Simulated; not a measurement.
Run record: InSb

We look at InSb: a measured crystal structure (space group Pmm2), with 2 atoms per cell. Source: COD entry 1540804; it may be a high-temperature, high-pressure or metastable form.

Computed with an electronic-structure code, DFT, r2SCAN, PAW, plane waves, scalar-relativistic.

Input:

```yaml
crystal:
  lattice:
    - [2.919, 0.0, 0.0]
    - [0.0, 5.618, 0.0]
    - [0.0, 0.0, 3.066]
  atoms:
    - { symbol: In, position: [0.0, 0.0, 0.0] }
    - { symbol: Sb, position: [0.0, 0.5, 0.75] }
hamiltonian:
  xc: r2scan
  pseudopotentials: { kind: paw }
basis:
  ecutwfc: 500
kpoints:
  mp_grid: { grid: [8, 5, 8] }
scf:
  occupations: { method: fermi_dirac, width: 0.1 }
  lower_state_search: "off"
  algorithm: density_mixing
  max_iter: 70
  mixing: { algorithm: anderson, ndim: 4, beta: 1.0, preconditioner: none }
output:
  forces: true
  stress: true
```

Command:
```sh
dft run input.yaml --threads 2 --pin off --max-ram 5120MiB --backend cpu --events-out ev --progress --plain --runs-dir out
```

Program output, abridged:

```
Pseudopotentials: kind: paw
Pseudopotential: In, paw, valence charge 13, recommended cutoff 500 eV (meta_gga), In.paw
Pseudopotential: Sb, paw, valence charge 15, recommended cutoff 500 eV (meta_gga), Sb.paw
Functional definition: r2SCAN
Crystal: 2 atoms, lattice volume = 50.279 Å³
Basis set: ecut = 500 eV, 1281 PW (Γ), exchange–correlation on 96×180×96 points (64 copies of the dense FFT grid, shifted against one another)
Bands: 18, of which v1, the nominal top of the filled ones, is band 14 counted from 1 (13 counted from 0)
Symmetry: 4 space group operations
Space group: Pmm2 (ITA 25), of the structure as read, at distance tolerance 3.7e-5 Å
k-points: 75 of 320 (time reversal used)
Non-local potential: In, projectors of the file, l = 0: 2, l = 1: 2, l = 2: 2, l = 3: 2
Non-local potential: Sb, projectors of the file, l = 0: 2, l = 1: 2, l = 2: 2, l = 3: 2
PAW frozen core: In, regenerated for the run's functional (the file was generated under x = pbe(κ = 0.804, μ = 0.2195149727645171), c = pbe(β = 0.06672455060314922))
PAW frozen core: Sb, regenerated for the run's functional (the file was generated under x = pbe(κ = 0.804, μ = 0.2195149727645171), c = pbe(β = 0.06672455060314922))
Initial density: superposition of atomic densities (neutral atoms: chi_scale 0, normalization atom), corrected by the library's trained network
Initial wavefunctions: pseudopotential atomic-orbital guess
Functional: x = r2scan, c = r2scan; τ floored in thin density (d = 2e-4 eV/Å³)
SCF iter   1: F=-12110.692401 eV  HF=-12110.672453 eV  |F-HF|=1.99e-2  |Δ(HF+E_count)|=         —  Δρ=6.46e-3  dr2=1.12e-2  dr2_τ=4.25e-3  ethr=1.77e-3  ⟨swp⟩=5.7  Hψ=7181  notcnv=0
SCF iter   2: F=-12110.685551 eV  HF=-12110.703179 eV  |F-HF|=1.76e-2  |Δ(HF+E_count)|=   3.07e-2  Δρ=4.38e-3  dr2=1.82e-2  dr2_τ=8.49e-5  ethr=4.01e-5  ⟨swp⟩=2.3  Hψ=3514  notcnv=0  defer=2  κ⁻¹=1.0e0(r=1)
SCF iter   3: F=-12110.692482 eV  HF=-12110.699255 eV  |F-HF|=6.77e-3  |Δ(HF+E_count)|=   3.92e-3  Δρ=1.58e-3  dr2=7.45e-3  dr2_τ=2.11e-5  ethr=4.01e-5  ⟨swp⟩=2.1  Hψ=2628  notcnv=0  defer=2  κ⁻¹=3.5e-1(r=2)
SCF iter   4: F=-12110.697246 eV  HF=-12110.697512 eV  |F-HF|=2.65e-4  |Δ(HF+E_count)|=   1.74e-3  Δρ=6.89e-4  dr2=3.15e-4  dr2_τ=1.78e-6  ethr=2.66e-5  ⟨swp⟩=1.9  Hψ=1880  notcnv=0  defer=2  κ⁻¹=9.8e-2(r=3)
SCF iter   5: F=-12110.697403 eV  HF=-12110.697404 eV  |F-HF|=6.40e-7  |Δ(HF+E_count)|=   1.08e-4  Δρ=5.67e-5  dr2=1.49e-6  dr2_τ=2.25e-8  ethr=1.13e-6  ⟨swp⟩=2.1  Hψ=2594  notcnv=0  defer=2  κ⁻¹=3.1e-3(r=3)
SCF iter   6: F=-12110.697403 eV  HF=-12110.697403 eV  |F-HF|=1.36e-7  |Δ(HF+E_count)|=   9.04e-7  Δρ=1.90e-5  dr2=1.74e-7  dr2_τ=5.85e-9  ethr=5.31e-9  ⟨swp⟩=2.0  Hψ=2402  notcnv=0  defer=2  κ⁻¹=2.1e-4(r=3)
SCF iter   7: F=-12110.697403 eV  HF=-12110.697403 eV  |F-HF|=9.66e-9  |Δ(HF+E_count)|=   6.07e-8  Δρ=5.96e-6  dr2=1.60e-8  dr2_τ=6.72e-10  ethr=3.57e-10  ⟨swp⟩=4.9  Hψ=5034  notcnv=0
SCF 1 converged in 7 iterations: F = -12110.697403 eV  dr2 = 1.60e-8
  greatest PAW one-centre occupation: 0.994 electrons in one spin orbital (limit 2), on the Sb atom at site 1 (counted from 0), in its partial waves of l = 2
SCF converged after 7 iterations
Stability not checked: this state was not tested for a lower state beside it, because the mixer in use, unlike msr1, does not test its closes by its own steps (another_mixer; see scf.mixing.algorithm and scf.lower_state_search)
Free energy (F): -12110.697403 eV
Harris-Foulkes:  -12110.697403 eV  (|F-HF|=9.66e-9)
Internal energy: -12110.663145 eV  (E = F + TS)
E sigma→0 (E₀):  -12110.680274 eV
Entropy (-TS):   -0.034257 eV (-17.129 meV/atom)
Fermi energy:    11.620559 eV
--- Per-component energies (eV) ---
  E_band       = -168.592009
  E_kinetic    = 451.431324
  E_local      = -2529.581898  (includes V_loc(G=0)·N_el)
  E_nonlocal   = 730.256080
  E_hartree    = 1096.992037
  E_xc         = -330.200276
  E_vxc        = -212.206803  (∫ρ·V_xc dr)
  E_paw        = -8784.680973  (= ΣΔE_a)
  E_vpaw       = -816.990996  (= ΣTr[D̂ρ^β])
  E_aug_tail   = 0.000007  (compensation charges beyond the density's cutoff)
  E_vtau       = 14.521089  (kinetic-family band-sum trace: ∫τ·v_τ [+ j·A + Jᵃ·Aᵃ] dr)
  E_ewald      = -2746.351028
  E_core_change = 1.471583  (= ΣΔE_core)
  E_smearing   = -0.034257  (= −TS)
  E_closure    = 0.000000  (closes the sum)
  Σ components = -12110.697403   (vs F -12110.697403, Δ=0.00e0)
--- Forces (eV/Å), atoms counted from 1 ---
  atom   1  In     0.00000000     0.00000000     0.15223308
  atom   2  Sb     0.00000000     0.00000000    -0.15222350
  max |Σ_I F_I| component: 9.59e-6 eV/Å
--- Stress (GPa, compression-positive) ---
        8.262216       0.000000       0.000000
        0.000000      12.949116       0.000000
        0.000000       0.000000       3.634238
  P = ⅓ Tr σ = 8.2819 GPa (82.819 kbar)
```

The run took 5.2 s on 2 threads of Intel(R) Xeon(R) Platinum 8488C (Sapphire Rapids) (shared host), peak memory 0.58 GiB.
